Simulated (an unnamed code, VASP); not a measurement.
# AlN in two plane-wave programs

Aim: how closely do two programs agree when they are given the same cell, functional and k mesh?

Method: plane waves, with VASP 6.6.1 beside it; single point at PBEsol and single point at LDA, in the unnamed code.

## 1. The structure

The structure is hexagonal, space group P6_3mc (No. 186). Conventional cell: a = 3.081 Å, b = 3.081 Å, c = 5.031 Å, α = 90.00°, β = 90.00°, γ = 120.00°. Nearest to Al lie 4 N at 1.88 to 1.92 Å. Nearest to N lie 4 Al at 1.88 to 1.92 Å. Farther neighbours and most contacts between anions are not listed.

Structure file:

```xyz
4
Lattice="3.0810 0.0000 0.0000 -1.5405 2.6682 0.0000 0.0000 0.0000 5.0310" Properties=species:S:1:pos:R:3 pbc="T T T"
Al    0.0000    1.7788    0.0000
Al    1.5405    0.8894    2.5155
N     0.0000    1.7788    1.9218
N     1.5405    0.8894    4.4373
```

## 2. VASP: single point, PBEsol

With cell and atoms fixed, the geometry can't cause a difference; cores, projectors, grids and the points listed under the comparison can.

Lines of VASP's logs that name or quote its potential files are left out.

File INCAR:

```
SYSTEM = AlN
PREC = Accurate
ENCUT = 520
EDIFF = 1E-05
NELM = 100
ISMEAR = 0
SIGMA = 0.05
LREAL = .FALSE.
ALGO = Normal
GGA = PS
NBANDS = 14
LORBIT = 11
LWAVE = .FALSE.
LCHARG = .FALSE.
KPAR = 8
```

File POSCAR:

```
AlN
1.0
    3.0810000000      0.0000000000      0.0000000000
   -1.5405000000      2.6682242700      0.0000000000
    0.0000000000      0.0000000000      5.0310000000
Al N
2 2
Direct
    0.3333333300      0.6666666700      0.0000000000
    0.6666666700      0.3333333300      0.5000000000
    0.3333333300      0.6666666700      0.3820000000
    0.6666666700      0.3333333300      0.8820000000
```

File KPOINTS:

```
Automatic mesh
0
Gamma
8 8 4
0 0 0
```

PAW data sets: Al and N (PBE family, release 64).

The run is started by

```console
mpirun -np 8 vasp_std
```

Numbers of over 12 decimals in the logs are rounded to 6 here.

The log of the run:

```text
[banner, memory and clock lines left out]
running    8 mpi-ranks, on    1 nodes
 distrk:  each k-point on    1 cores,    8 groups
 distr:  one band on    1 cores,    1 groups

 POSCAR found type information on POSCAR AlN
 POSCAR found :  2 types and       4 ions
|                                                                             |
|           W    W    AA    RRRRR   N    N  II  N    N   GGGG   !!!           |
|           W    W   A  A   R    R  NN   N  II  NN   N  G    G  !!!           |
|           W    W  A    A  R    R  N N  N  II  N N  N  G       !!!           |
|           W WW W  AAAAAA  RRRRR   N  N N  II  N  N N  G  GGG   !            |
|           WW  WW  A    A  R   R   N   NN  II  N   NN  G    G                |
|           W    W  A    A  R    R  N    N  II  N    N   GGGG   !!!           |
|                                                                             |
|     For optimal performance we recommend to set                             |
|       NCORE = 2 up to number-of-cores-per-socket                            |
|     NCORE specifies how many cores store one orbital (NPAR=cpu/NCORE).      |
|     This setting can greatly improve the performance of VASP for DFT.       |
|     The default, NCORE=1 might be grossly inefficient on modern             |
|     multi-core architectures or massively parallel machines. Do your        |
|     Unfortunately you need to use the default for GW and RPA                |
|     calculations (for HF NCORE is supported but not extensively tested      |
|     yet).                                                                   |
|                                                                             |

|                                                                             |
|               ----> ADVICE to this user running VASP <----                  |
|                                                                             |
|     You enforced a specific xc type in the INCAR file but a different       |
|     [... a line on the potential file left out ...]
|     I HOPE YOU KNOW WHAT YOU ARE DOING!                                     |
|                                                                             |

 LDA part: xc-table for (Slater+PW92), standard interpolation
 POSCAR, INCAR and KPOINTS ok, starting setup
 FFT: planning ... GRIDC
 FFT: planning ... GRID_SOFT
 FFT: planning ... GRID
 WAVECAR not read
 entering main loop
       N       E                     dE             d eps       ncg     rms          rms(c)
DAV:   1     0.422594073914E+02    0.42259E+02   -0.75284E+03   840   0.103E+03
DAV:   2    -0.321378956255E+02   -0.74397E+02   -0.68132E+02  1222   0.197E+02
DAV:   3    -0.357701042434E+02   -0.36322E+01   -0.36165E+01  1134   0.452E+01
DAV:   4    -0.357951389396E+02   -0.25035E-01   -0.25032E-01   924   0.441E+00
DAV:   5    -0.357954504948E+02   -0.31156E-03   -0.31153E-03  1152   0.499E-01    0.118E+01
DAV:   6    -0.313452215256E+02    0.44502E+01   -0.11908E+01  1026   0.257E+01    0.428E+00
DAV:   7    -0.313305931759E+02    0.14628E-01   -0.70111E-01   942   0.593E+00    0.289E+00
DAV:   8    -0.312989385456E+02    0.31655E-01   -0.81530E-02   942   0.260E+00    0.515E-01
DAV:   9    -0.312934378385E+02    0.55007E-02   -0.18040E-02  1116   0.994E-01    0.246E-01
DAV:  10    -0.312937821671E+02   -0.34433E-03   -0.13780E-03   942   0.267E-01    0.149E-01
DAV:  11    -0.312937139175E+02    0.68250E-04   -0.12940E-04  1110   0.890E-02    0.307E-02
DAV:  12    -0.312937130985E+02    0.81900E-06   -0.51987E-06   596   0.203E-02
   1 F= -.31293713E+02 E0= -.31293713E+02  d E =-.563840E-14
```

Parts of OUTCAR (step 2):

```text
ion  position               nearest neighbor table
   1  0.333  0.667  0.000-   4 1.88   4 1.88   4 1.88   3 1.92   2 3.08   2 3.08   2 3.08   2 3.08
                             2 3.08   2 3.08
   2  0.667  0.333  0.500-   3 1.88   3 1.88   3 1.88   4 1.92   1 3.08   1 3.08   1 3.08   1 3.08
                             1 3.08   1 3.08
   3  0.333  0.667  0.382-   2 1.88   2 1.88   2 1.88   1 1.92
   4  0.667  0.333  0.882-   1 1.88   1 1.88   1 1.88   2 1.92

  LATTYP: Found a hexagonal cell.
 ALAT       =     3.0810000000
 C/A-ratio  =     1.6329113924

 Subroutine GETGRP returns: Found 12 space group operations
 (whereof  6 operations were pure point group operations)

The static configuration has the point symmetry C_3v.
 The point group associated with its full space group is C_6v.

 Found     30 irreducible k-points:

   k-points           NKPTS =     30   k-points in BZ     NKDIM =     30   number of bands    NBANDS=     14

   dimension x,y,z NGX =    24 NGY =   24 NGZ =   40
   dimension x,y,z NGXF=    48 NGYF=   48 NGZF=   80

   ENCUT  =  520.0 eV  38.22 Ry    6.18 a.u.   5.73  5.73  9.35*2*pi/ulx,y,z

   NELECT =      16.0000    total number of electrons

 k-points in reciprocal lattice and weights: Automatic mesh
   0.00000000  0.00000000  0.00000000       0.004
   0.12500000  0.00000000  0.00000000       0.023
   0.25000000  0.00000000  0.00000000       0.023
   0.37500000  0.00000000  0.00000000       0.023
   0.50000000  0.00000000  0.00000000       0.012
   0.12500000  0.12500000  0.00000000       0.023
   0.25000000  0.12500000  0.00000000       0.047
   0.37500000  0.12500000  0.00000000       0.047
   0.25000000  0.25000000  0.00000000       0.023
[...]
0.25000000  0.25000000  0.50000000       0.023
   0.37500000  0.25000000  0.50000000       0.023

 average (electrostatic) potential at core
       1 -71.2275       2 -71.2275       3 -59.8915       4 -59.8915

 E-fermi :   6.3355

 k-point     1 :       0.0000    0.0000    0.0000
  band No.  band energies     occupation
    ...
      4       5.3590      2.00000
      5       5.3590      2.00000
      6       5.9605      2.00000
      7       5.9605      2.00000
      8       6.0921      2.00000
      9      10.3514      0.00000
     10      13.0059      0.00000
     11      16.6482      0.00000
     12      17.4557      0.00000
     13      17.4558      0.00000
    ...

 k-point     2 :       0.1250    0.0000    0.0000
  band No.  band energies     occupation
    ...
      4       4.4611      2.00000
      5       5.1122      2.00000
      6       5.1192      2.00000
      7       5.9162      2.00000
      8       6.0108      2.00000
      9      11.1692      0.00000
     10      13.7457      0.00000
     11      15.8243      0.00000
     12      16.3076      0.00000
     13      18.0312      0.00000
    ...

 k-point     3 :       0.2500    0.0000    0.0000
  band No.  band energies     occupation
    ...
      4       2.6792      2.00000
      5       3.6458      2.00000
      6       4.6406      2.00000
      7       5.6894      2.00000
      8       5.7363      2.00000
      9      12.2988      0.00000
     10      13.7404      0.00000
     11      14.1881      0.00000
     12      16.3288      0.00000
     13      17.6982      0.00000
    ...

  Total        1.4064508      1.4064508     -0.7545895      0.0000000      0.0000000     -0.0000000
  in kB       54.4837242     54.4837242    -29.2316258      0.0000000      0.0000000     -0.0000000
  external PRESSURE =      26.5786075 kB  Pullay stress =       0.0000000 kB

  energy-cutoff  :      520.00
  volume of cell :       41.36
      direct lattice vectors                 reciprocal lattice vectors
     3.081000000  0.000000000  0.000000000     0.324569945  0.187390545  0.000000000
    -1.540500000  2.668224270  0.000000000     0.000000000  0.374781090  0.000000000
     0.000000000  0.000000000  5.031000000     0.000000000  0.000000000  0.198767641

 POSITION                                       TOTAL-FORCE (eV/Angst)
 -----------------------------------------------------------------------------------
     -0.00000      1.77882      0.00000        -0.000000      0.000000      0.231450
      1.54050      0.88941      2.51550        -0.000000      0.000000      0.231450
     -0.00000      1.77882      1.92184         0.000000     -0.000000     -0.231450
      1.54050      0.88941      4.43734        -0.000000      0.000000     -0.231450
 -----------------------------------------------------------------------------------
    total drift:                               -0.000008      0.000005     -0.000309

  FREE ENERGIE OF THE ION-ELECTRON SYSTEM (eV)
  ---------------------------------------------------
  free  energy   TOTEN  =       -31.2937130985 eV

  energy  without entropy=      -31.2937130985  energy(sigma->0) =      -31.29371310

 total charge
# of ion       s       p       d       tot
------------------------------------------
    1        0.371   0.449   0.000   0.820
    2        0.371   0.449   0.000   0.820
    3        1.218   2.636   0.000   3.854
    4        1.218   2.636   0.000   3.854
--------------------------------------------------
tot          3.179   6.169   0.000   9.348

[... 3 further parts left out ...]
```

The run ends at a pressure of 2.66 GPa, with forces up to 0.23 eV/Å.

## 3. The unnamed code: single point, PBEsol

The unnamed code runs on its default PAW (the set named soft_2) files.

The same cell, functional, mesh and smearing now go to the unnamed code, which takes its cutoff from its data sets.

File input.yaml:

```yaml
crystal:
  lattice:
    - [3.081, 0.0, 0.0]
    - [-1.5405, 2.66822427, 0.0]
    - [0.0, 0.0, 5.031]
  atoms:
    - { symbol: Al, position: [0.33333333, 0.66666667, 0.0] }
    - { symbol: Al, position: [0.66666667, 0.33333333, 0.5] }
    - { symbol: "N", position: [0.33333333, 0.66666667, 0.382] }
    - { symbol: "N", position: [0.66666667, 0.33333333, 0.882] }
hamiltonian:
  xc: pbesol
  pseudopotentials: { kind: paw }
kpoints:
  mp_grid: { grid: [8, 8, 4] }
scf:
  occupations: { method: gaussian, width: 0.05 }
  n_extra_bands: 5
output:
  forces: true
  stress: true
  eigenvalues: true
```

The run is started by

```console
dft run input.yaml --threads 2 --pin off --max-ram 4608MiB --backend cpu --events-out ev --progress --plain --runs-dir out
```

The log of the run:

```text
scf.n_extra_bands = 5 over 8 filled bands (N_el = 16.0): the run solves 13 bands
Engine: dft, aarch64-unknown-linux-gnu
Pseudopotentials: kind: paw
Pseudopotential: Al, paw, valence charge 3, recommended cutoff 420 eV (normal), Al.paw
Pseudopotential: N, paw, valence charge 5, recommended cutoff 420 eV (normal), N.paw
Functional definition: PBEsol
  exchange = pbesol_x
  correlation = pbesol_c
Crystal: 4 atoms, lattice volume = 41.359 Å³
Basis set: ecut = 420 eV, 785 PW (Γ), exchange–correlation on 48×48×72 points (8 copies of the dense FFT grid, shifted against one another)
Bands: 13, of which v1, the nominal top of the filled ones, is band 8 counted from 1 (7 counted from 0)
Symmetry: 12 space group operations
Space group: P63mc (ITA 186), of the structure as read, at distance tolerance 3.5e-5 Å
k-points: 30 of 256 (time reversal used)
Non-local potential: Al, projectors of the file, l = 0: 2, l = 1: 2, l = 2: 1
Non-local potential: N, projectors of the file, l = 0: 2, l = 1: 2, l = 2: 1
PAW form: soft (Blöchl's): semilocal exchange-correlation on the pseudo side does not see the compensation charge
PAW frozen core: Al, regenerated for the run's functional, and the local potential with it (the file was generated under x = pbe(κ = 0.804, μ = 0.219515), c = pbe(β = 0.066725))
PAW frozen core: N, regenerated for the run's functional, and the local potential with it (the file was generated under x = pbe(κ = 0.804, μ = 0.219515), c = pbe(β = 0.066725))
PAW one-centre angular grid: Al, 110 points (default); XC on 64 Gauss nodes
PAW one-centre angular grid: N, 110 points (default); XC on 64 Gauss nodes
Initial density: superposition of atomic densities (neutral atoms: chi_scale 0, normalization atom), corrected by the library's trained network
Initial wavefunctions: pseudopotential atomic-orbital guess
Functional: x = pbesol(κ = 0.804, μ = 0.123457), c = pbesol(β = 0.046)
SCF iter   1: F=—  HF=-1811.912263 eV  |F-HF|=—  |Δ(HF+E_count)|=         —  Δρ=1.05e-2  dr2=4.80e-2  ethr=1.77e-3  ⟨swp⟩=5.5  Hψ=2475  notcnv=0
preconditioner: auto → none  [insulator: Δε(μ)=4.161 eV  Ē_g=13.712 eV  σ=0.050 eV  W_gap=1.00  n_scr=2 (ndim 8)  ℏωp=23.1 eV  f_vac=0.000  D(μ)=0.00/eV (n_scr^D=0)  ε∞_Penn≈3.8]
SCF iter   2: F=—  HF=-1811.898748 eV  |F-HF|=—  |Δ(HF+E_count)|=   1.35e-2  Δρ=1.75e-3  dr2=1.52e-3  ethr=3.00e-4  ⟨swp⟩=3.0  Hψ=887  notcnv=0  defer=25
SCF iter   3: F=—  HF=-1811.898383 eV  |F-HF|=—  |Δ(HF+E_count)|=   3.65e-4  Δρ=4.70e-4  dr2=4.76e-5  ethr=9.49e-6  ⟨swp⟩=2.7  Hψ=597  notcnv=0  defer=27
SCF iter   4: F=—  HF=-1811.898230 eV  |F-HF|=—  |Δ(HF+E_count)|=   1.52e-4  Δρ=1.55e-5  dr2=3.49e-8  ethr=6.25e-10  ⟨swp⟩=7.5  Hψ=2444  notcnv=0
iter 5 did not close the SCF: its close was put off for the readings that it lacked (scf_convergence_deferred on its scf_iter line)
SCF iter   5: F=-1811.898230 eV  HF=-1811.898230 eV  |F-HF|=6.25e-10  |Δ(HF+E_count)|=   1.73e-8  Δρ=2.42e-6  dr2=7.92e-10  ethr=2.18e-10  ⟨swp⟩=1.9  Hψ=491  notcnv=0
SCF iter   6: F=-1811.898230 eV  HF=-1811.898230 eV  |F-HF|=2.73e-12  |Δ(HF+E_count)|=  7.56e-10  Δρ=1.82e-7  dr2=8.48e-12  ethr=4.95e-12  ⟨swp⟩=1.1  Hψ=1145  notcnv=0
SCF 1 converged in 6 iterations: F = -1811.898230 eV  dr2 = 8.48e-12
  greatest PAW one-centre occupation: 0.786 electrons in one spin orbital (limit 2), on the N atom at site 3 (counted from 0), in its partial waves of l = 0
SCF converged after 6 iterations
Free energy (F): -1811.898230 eV
Harris-Foulkes:  -1811.898230 eV  (|F-HF|=2.73e-12)
Internal energy: -1811.898230 eV  (E = F + TS)
E sigma→0 (E₀):  -1811.898230 eV
Fermi energy:    9.215792 eV
--- Per-component energies (eV) ---
  E_band       = 30.095770
  E_kinetic    = 318.576147
  E_local      = -444.022810  (includes V_loc(G=0)·N_el)
  E_nonlocal   = 111.550156
  E_hartree    = 153.049217
  E_xc         = -201.694272
  E_vxc        = -215.322603  (∫ρ·V_xc dr)
  E_paw        = -1155.668234  (= ΣΔE_a)
  E_vpaw       = -46.783743  (= ΣTr[D̂ρ^β])
  E_aug_tail   = 0.000188  (compensation charges beyond the density's cutoff)
  E_ewald      = -593.783097
  E_core_change = 0.094476  (= ΣΔE_core)
  E_smearing   = -0.000000  (= −TS)
  E_closure    = 0.000000  (closes the sum)
  Σ components = -1811.898230   (vs F -1811.898230, Δ=0.00e0)
--- Forces (eV/Å), atoms counted from 1 ---
  atom   1  Al     0.00000000    -0.00000000     0.22812440
  atom   2  Al     0.00000000     0.00000000     0.22812440
  atom   3  N     -0.00000000     0.00000000    -0.22812380
  atom   4  N      0.00000000    -0.00000000    -0.22812380
  max |Σ_I F_I| component: 1.20e-6 eV/Å
--- Stress (GPa, compression-positive) ---
        5.453834       0.000000       0.000000
        0.000000       5.453834       0.000000
        0.000000       0.000000      -2.808103
  P = ⅓ Tr σ = 2.6999 GPa (26.999 kbar)
--- Band table (eV; the first three rows and the last of 30) ---
  k-point 0: bands = [... 4 lower, 6.3603, 6.9615, 6.9615, 7.0952, 11.3364, 13.9996, 17.6450, 18.4525, ... 1 higher]
  k-point 1: bands = [... 4 lower, 6.4437, 6.4437, 6.8688, 6.8688, 12.3311, 14.0907, 17.3203, 18.4293, ... 1 higher]
  k-point 2: bands = [... 4 lower, 6.6519, 6.6519, 6.6519, 6.6519, 13.6964, 13.6964, 17.3716, 17.3716, ... 1 higher]
  k-point 29: bands = [... 4 lower, 3.5935, 3.5935, 6.2594, 6.2594, 13.8388, 13.8388, 15.4606, 15.4606, ... 1 higher]
```

The job ended after 1.8 s (2 threads of Arm Neoverse V1, shared host; peak memory 0.28 GiB).

The run ends at a pressure of 2.70 GPa, with forces up to 0.23 eV/Å.

## 4. Comparison

Known differences besides the potentials themselves: the cutoff is 420 eV in the unnamed code and 520 eV in VASP; the unnamed code makes its cores anew for this functional, VASP keeps those of its PBE data sets; VASP leaves aspherical gradient terms in its spheres out (LASPH is not set), the unnamed code keeps them. Total energies have different zeros and are not compared.

Compared:

```
                                        quantity  unnamed  VASP  difference
                                  pressure (GPa)    2.70   2.66       +0.04
pressure without the unnamed code's Pulay correction (GPa)    2.18   2.66       -0.48
                          gap on the k mesh (eV)   4.241  4.259      -0.018
```

Forces (eV/Å; atoms numbered as in POSCAR):

```
atom       unnamed x, y, z          VASP x, y, z
 Al1   0.000, 0.000, 0.228   0.000, 0.000, 0.231
 Al2   0.000, 0.000, 0.228   0.000, 0.000, 0.231
  N3  0.000, 0.000, -0.228  0.000, 0.000, -0.231
  N4  0.000, 0.000, -0.228  0.000, 0.000, -0.231
```

The forces differ by 1.9 meV/Å r.m.s., which is 1.4 % of the r.m.s. force of 0.13 eV/Å (both taken over all components). A gap on the mesh is an upper bound, since the band edges may lie between its points. The unnamed code's pressure holds a Pulay correction of 0.52 GPa; VASP's holds none.

[end of part 1 of 2]

[Lines on the potential files, build, host, timing and source positions are cut from VASP's logs without a mark.]

[Logs are printed without paths, hosts, clocks, repeated set-up lines and the standing remarks that a program may print on its own settings, such as how far it seeks lower states.]

[Hosts, paths, dates, database ids (printed as entryN), source tags and the programs' standing remarks are cut or masked in the printed files.]
